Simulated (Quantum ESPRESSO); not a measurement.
Wanted: the native input for a Quantum ESPRESSO 7.5 run.

- Task: relaxation of cell and atoms
- Functional: PBEsol
- Potentials or basis: GBRV 1.5 PBEsol
- Cutoff: 707 eV
- Density cutoff: 5633 eV
- k mesh: 10 × 10 × 6
- Occupations: fermi-dirac, width 0.05 eV
- Spin: no spin polarisation
- Target pressure: 5 GPa
- Mixing beta: 0.5
- Most SCF iterations: 120
- SCF threshold: 4e-10 Ry
- Most ionic steps: 40
- Forc conv thr: 0.0004 Ry/bohr
- Etot conv thr: 1e-05 Ry
- Ion dynamics: bfgs
- Cell dynamics: bfgs
- Press conv thr: 0.3 kbar

Crystal: TiMo.

```xyz
2
Lattice="1.5936 -2.3604 0.0000 1.5936 2.3604 0.0000 0.0000 0.0000 4.2507" Properties=species:S:1:pos:R:3 pbc="T T T"
Mo    0.0000    0.0000    0.0000
Ti    1.5936    0.0000    2.1254
```

The cell comes from a database or a generator and needn't be the stable form of this composition.

One way to write it, as run:

pw.in

```
&CONTROL
  calculation = 'vc-relax'
  prefix = 'pwscf'
  outdir = './tmp'
  pseudo_dir = './pseudo'
  tprnfor = .true.
  tstress = .true.
  disk_io = 'low'
  nstep = 40
  forc_conv_thr = 0.0004
  etot_conv_thr = 1d-05
/
&SYSTEM
  ibrav = 0
  celldm(1) = 8
  nat = 2
  ntyp = 2
  ecutwfc = 52
  ecutrho = 414
  nbnd = 20
  occupations = 'smearing'
  smearing = 'fd'
  degauss = 0.00367493
/
&ELECTRONS
  conv_thr = 4d-10
  electron_maxstep = 120
  mixing_beta = 0.5
/
&IONS
  ion_dynamics = 'bfgs'
/
&CELL
  cell_dynamics = 'bfgs'
  press = 50
  press_conv_thr = 0.3
/
ATOMIC_SPECIES
Mo    95.9500 mo_pbesol_v1.uspp.F.UPF
Ti    47.8670 ti_pbesol_v1.4.uspp.F.UPF
CELL_PARAMETERS alat
  0.3764268299840  -0.5575690893728   0.0000000000000
  0.3764268299840   0.5575690893728   0.0000000000000
  0.0000000000000   0.0000000000000   1.0040874341854
ATOMIC_POSITIONS crystal
Mo     0.0000000000    0.0000000000    0.0000000000
Ti     0.5000000000    0.5000000000    0.5000000000
K_POINTS automatic
10 10 6 0 0 0
```

Potentials or basis: GBRV 1.5 PBEsol.

The run is started by

```sh
$ OMP_NUM_THREADS=1 mpirun -n 2 pw.x -nk 2 -in pw.in > pw.out
```

Results of the run:

The relaxed volume is 15.00 Å³/atom and the relaxed cell is a = 2.769 Å, b = 2.769 Å, c = 4.201 Å, α = 90.00°, β = 90.00°, γ = 111.36°. The space group after relaxing (to 0.05 Å) is Cmmm (No. 65). The energy change on relaxing (the enthalpy is what falls) is -8.9 meV/atom, the ionic steps are 7 and the pressure after relaxing is 4.9 GPa. The band gap on the k mesh is none (metal or under the smearing width).

Wall time 2.7 min on 2 MPI ranks on Arm Neoverse V2, on a shared host, peak memory 0.26 GiB a rank.
